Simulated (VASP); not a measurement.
ZrSiRu:

```
Ru Zr Si
1.0
     3.38871    5.86942    0.00000
    -3.38871    5.86942    0.00000
     0.00000    0.00000    3.72313
Ru Zr Si
3 3 3
Cartesian
  -1.7079 5.8694 0.0000
  2.5483 4.4138 0.0000
  -0.8404 1.4556 0.0000
  0.5422 5.8694 1.8616
  1.4233 2.4652 1.8616
  -1.9655 3.4043 1.8616
  0.0000 0.0000 1.8616
  -0.0003 3.9131 0.0000
  0.0003 7.8257 0.0000
```

Base run:

- Program: VASP 6.6.1
- Functional: PBEsol
- Potentials or basis: VASP PAW PBE potentials, release 64 (Ru_pv, Zr_sv, Si)
- Cutoff: 520 eV
- k mesh: 3 × 3 × 5
- Occupations: fermi-dirac, width 0.1 eV
- Spin: no spin polarisation

Its results: band gap on the k mesh none (metal or under the smearing width); pressure -10.0 GPa; largest force 0.528 eV/Å.

Q: The run is repeated on the same cell with these changes: functional from PBEsol to PBE. What comes out?

A: Band gap on the k mesh none (metal or under the smearing width); pressure -4.7 GPa; largest force 0.475 eV/Å.

PBE binds less tightly than PBEsol, so the same cell stands under more pressure.

Caveats: the PAW data sets were made with another functional, which shifts forces and pressure a little (some runs).

Wall-clock times with 9 atoms in the input: PBEsol single point, 54 s; PBE single point, 57 s. They ran on one MPI rank of Intel Xeon 6975P-C (Granite Rapids). Launch command: `mpirun -np 1 vasp_std > vasp.out`. This isn't a like-for-like benchmark. The hosts were shared with other jobs.
